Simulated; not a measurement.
Structure: MgAl2S4 (R-3m) from a database of computed structures, at its r2SCAN+rVV10 minimum. Space group R-3m (No. 166), trigonal; conventional cell a = 3.685 Å, c = 36.638 Å, 20.52 Å³ an atom. Mg is surrounded by 6 S at 2.53 Å; Al is surrounded by 4 S at 2.16–2.33 Å; S is surrounded by 3 Al at 2.33 Å; S is surrounded by 1 Al at 2.16 Å and 3 Mg at 2.53 Å.

```cif
data_structure
_symmetry_space_group_name_H-M 'R-3m:H'
_symmetry_Int_Tables_number 166
_cell_length_a 3.6852
_cell_length_b 3.6852
_cell_length_c 36.6378
_cell_angle_alpha 90.000
_cell_angle_beta 90.000
_cell_angle_gamma 120.000
_cell_volume 430.89
loop_
_atom_site_label
_atom_site_type_symbol
_atom_site_symmetry_multiplicity
_atom_site_Wyckoff_symbol
_atom_site_fract_x
_atom_site_fract_y
_atom_site_fract_z
_atom_site_occupancy
Mg1 Mg 3 a 0.00000 0.00000 0.00000 1
Al1 Al 6 c 0.00000 0.00000 0.23688 1
S1 S 6 c 0.00000 0.00000 0.12241 1
S2 S 6 c 0.00000 0.00000 0.29572 1
```

3 runs of the program on this cell differ in the functional (and in the settings that go with it). Levels are in eV from each run's valence top; v1 is the last filled band, c1 the first empty one.

Run A, mean stress +0.6 GPa (compression positive):
```tsv
point	v5	v3	v1	c1	c2	c3
Γ	-1.29	-0.46	0.00	3.19	3.55	5.87
T	-2.00	-0.45	0.00	3.43	3.49	5.95
H₂	-3.31	-2.03	-1.68	4.39	4.87	5.69
```

Run B, mean stress +0.6 GPa (compression positive):
```tsv
point	v5	v3	v1	c1	c2	c3
Γ	-1.29	-0.44	0.00	2.77	3.08	5.31
T	-1.97	-0.43	0.00	2.97	3.06	5.28
H₂	-3.13	-1.95	-1.59	3.82	4.31	5.12
```

Run C, mean stress +0.5 GPa (compression positive):
```tsv
point	v5	v3	v1	c1	c2	c3
Γ	-1.29	-0.46	0.00	3.91	4.28	6.60
T	-2.00	-0.46	0.00	4.16	4.22	6.70
H₂	-3.34	-2.05	-1.69	5.11	5.61	6.43
```

Q: Match the runs to r2SCAN, HSE06, PBE0.

A: A is HSE06, B is r2SCAN, C is PBE0. In order of the gap: r2SCAN 2.49, HSE06 2.99, PBE0 3.71 eV.

No spin polarisation and no zero-point or thermal motion.

The program warns that its thresholds are loose for a hybrid's stress.

Cost: 6 timed runs behind this (inputs of 7 atoms) needed 5.8 s to 1.9 min of wall time each (median 50 s), on 4 threads of Arm Neoverse V1. Among them: PBE band structure, 5.8 s; r2SCAN single point, 10 s; r2SCAN+rVV10 relaxation, 68 s; PBE0 single point, 1.7 min; HSE06 single point, 1.9 min. Launch command: `dft run input.yaml --threads 4 --pin off --max-ram 5529MiB --backend cpu --events-out ev --progress --plain --runs-dir out`. Each time covers all that its run computed. The hosts were shared, so the times are rough. The program was a development build.
